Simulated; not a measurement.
Piezoelectric tensor of InGaN2 at 15 GPa (stress–strain coefficients)

The calculation used DFT LDA, scalar-relativistic, plane waves, PAW. Settings: 420 eV plane-wave cutoff, Γ-centred 12×12×8 mesh, fixed occupations. No spin polarisation.

The cell, relaxed at 15 GPa:
```yaml
crystal:
  lattice:
    - [3.22832, 0.00000, 0.00000]
    - [-1.61416, 2.79581, 0.00000]
    - [0.00000, 0.00000, 5.34336]
  atoms:
    - { symbol: In, position: [0.00000, 0.00000, 0.99375] }
    - { symbol: Ga, position: [0.66667, 0.33333, 0.49702] }
    - { symbol: N, position: [0.66667, 0.33333, 0.14872] }
    - { symbol: N, position: [0.00000, 0.00000, 0.60212] }
```

Other phases may be more stable at this pressure. The bands were filled as in an insulator; under compression the gap may have closed between mesh points.

Problem. Give the relaxed-ion proper piezoelectric stress tensor e_iJ (C/m², Voigt columns xx yy zz yz xz xy).

Solution.
```
x    0.00  0.00  0.00  0.00  0.71  0.46
y    0.46 -0.46  0.00  0.71  0.00  0.00
z    0.66  0.66 -1.22  0.00  0.00  0.00
```
Signs follow the orientation of the cell as given.

Problem. With the elastic constants (GPa, Voigt order)
```
322.8 178.0 164.8  -3.2   0.0   0.0
178.0 322.8 164.8   3.2   0.0   0.0
164.8 164.8 413.3   0.0   0.0   0.0
 -3.1   3.1   0.0  54.2   0.0   0.0
  0.0   0.0   0.0   0.0  54.2  -3.1
  0.0   0.0   0.0   0.0  -3.2  72.4
```
find the strain coefficients d = e·C⁻¹ (pC/N).

Solution.
```
x    0.0  0.0  0.0  0.0 13.5  6.9
y    3.4 -3.4  0.0 13.5  0.0  0.0
z    3.1  3.1 -5.4  0.0  0.0  0.0
```

Whether InGaN2 exists in this form wasn't checked.

Cost: 1 run of about 5.9 core-minutes, on AMD EPYC 9R45 (Zen 5) (shared hosts).